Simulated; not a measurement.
**TiRh under changes of volume**

One of the cells (14.955 Å³/atom); the others are scaled copies at fixed shape and fractional positions:

```
Rh Ti
1.0
     2.98800    0.00000    0.00000
     0.00000    2.98800    0.00000
     0.00000    0.00000    3.35000
Rh Ti
1 1
Cartesian
  0.0000 0.0000 0.0000
  1.4940 1.4940 1.6750
```

```yaml
Program: an electronic-structure code
Functional: PBEsol
Potentials_or_basis: built-in PAW
Cutoff: "420 eV (not typed: the program's choice for these potentials)"
k_mesh: 9 × 9 × 8
Occupations: fermi-dirac, width 0.05 eV
Spin: no spin polarisation
```

```csv
volume (Å³/atom),energy over the lowest point (meV/atom),pressure (GPa)
14.057,6.70,6.1
14.356,0.00,1.3
14.656,1.67,-2.9
14.955,10.83,-6.7
15.254,?,?
15.553,48.52,-13.1
15.852,75.71,-15.8
```

What does the run at 15.254 Å³/atom give?

Energy over the lowest point 26.68 meV/atom; pressure -10.1 GPa.

Worked out: A Birch-Murnaghan fit of order 3 (a polynomial in V^(-2/3)) to the other rows has its minimum at 14.44 Å³/atom with B0 = V·E''(V) = 209 GPa and B' = 4.4 at fixed shape and positions, which overstates the stiffness. It gives 26.68 meV/atom at 15.254 Å³/atom, against the run's 26.68, and -dE/dV = -10.2 GPa, against -10.1.

Energies are extrapolated to zero smearing.

Caveats: the PAW data sets come from PBE, with cores solved anew for the run's functional, which leaves a small shift of forces and pressure.

Time and hardware: 7 timed runs behind this (PBEsol single point; inputs of 2 atoms) needed 2.2 to 3.2 s of wall time each (median 2.5 s), on one thread of Intel Xeon at 2.3 GHz. Launch command: `dft run input.yaml --threads 1 --pin off --max-ram 3584MiB --backend cpu --events-out ev --progress --plain --runs-dir out`. The hosts were shared, and the program was a development build.
